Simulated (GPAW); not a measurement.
Runs of GPAW 26.7.0 on WC (Qusongite). The structure is hexagonal, space group P-6m2 (No. 187). The conventional cell has a = 2.907 Å, b = 2.907 Å, c = 2.837 Å, α = 90.00°, β = 90.00°, γ = 120.00°. Around W (site symmetry -6m2) lie 6 C at 2.20 Å. C (site symmetry -6m2) is surrounded by 6 W at 2.20 Å. 

```csv
task,level,potentials or basis,U,cell,k mesh,cutoff (eV),maxiter,optimizer,fmax,max steps,target pressure,gap on the mesh (eV),pressure (GPa),relaxed volume (Å³/atom)
relaxation of cell and atoms,PBEsol,"PAW data sets generated in the run's folder for this functional, pw",-,relaxed to 30 GPa,8 × 8 × 7,800,150,BFGS,0.02 eV/Å,60,30 GPa,none,29.9,-
single point,LDA+U,"the program's PAW data sets (release 1.2.1) made for this functional, pw",W d U = 5.3 eV,as given,8 × 8 × 8,600,120,-,-,-,-,none,-5.8,-
relaxation of cell and atoms,PBEsol+D4,"PAW data sets generated in the run's folder for this functional, pw",-,relaxed,7 × 7 × 7,800,150,BFGS,0.02 eV/Å,40,-,none,0.0,(a)
band structure,LDA,"JTH PAW 2.0, LDA, pw",-,as given,7 × 7 × 7,800,150,-,-,-,-,-,(b),-
relaxation of cell and atoms,PBEsol,"PAW data sets generated in the run's folder for this functional, pw",-,relaxed,8 × 8 × 7,800,150,BFGS,0.02 eV/Å,60,-,none,0.0,10.27
relaxation of cell and atoms,TASK,"GPAW PAW data sets (gpaw-data 1.2.1), pw",-,relaxed,7 × 7 × 7,800,150,BFGS,0.02 eV/Å,40,-,none,0.0,10.56
relaxation of cell and atoms,PBEsol,"PAW data sets generated in the run's folder for this functional, pw",-,relaxed to 20 GPa,8 × 8 × 7,800,150,BFGS,0.02 eV/Å,60,20 GPa,none,19.9,-
relaxation of cell and atoms,PBEsol,"PAW data sets generated in the run's folder for this functional, pw",-,relaxed to 2 GPa,8 × 8 × 7,800,150,BFGS,0.02 eV/Å,60,2 GPa,none,2.0,-
relaxation of cell and atoms,PBEsol,"PAW data sets generated in the run's folder for this functional, pw",-,relaxed to 10 GPa,8 × 8 × 7,800,150,BFGS,0.02 eV/Å,60,10 GPa,none,9.9,-
relaxation of cell and atoms,PBEsol,"PAW data sets generated in the run's folder for this functional, pw",-,relaxed to 5 GPa,8 × 8 × 7,800,150,BFGS,0.02 eV/Å,60,5 GPa,none,5.0,-
```

Alike in all rows: no spin polarisation; smearing fermi-dirac 0.05 eV.

Question: Estimate the missing entries.

Answer: (a) 10.18; (b) -9.6.

Caveats: the real-space grid changes only in steps as the cell moves (some runs); the cutoff is short for stress and forces, so pressures can be off by a GPa or more (some runs); U without spin polarisation on a metal has little footing (some runs); the U is typed as a test and isn't derived for this compound (some runs); pairwise dispersion overbinds metals, which lowers pressure and volume (some runs); the program truncates these outside data sets (some runs); spin-orbit coupling is left out, which moves the levels of the heavy elements (some runs).

A k mesh can miss the band edges, and the runs leave out spin-orbit coupling on W.

A gap of «none» marks a metal or a gap under the smearing width.

Runs at the PBE level aren't shown here.

Wall times with 2 atoms in the input: LDA+U single point, 13 s; LDA band structure, 28 s; PBEsol cell relaxation (6 runs), 29 to 51 s each; PBEsol+D4 cell relaxation, 70 s; TASK cell relaxation, 3.6 min. They ran on one thread of Arm Neoverse V1 or Arm Neoverse V2. This isn't a like-for-like benchmark. The hosts were shared with other jobs.
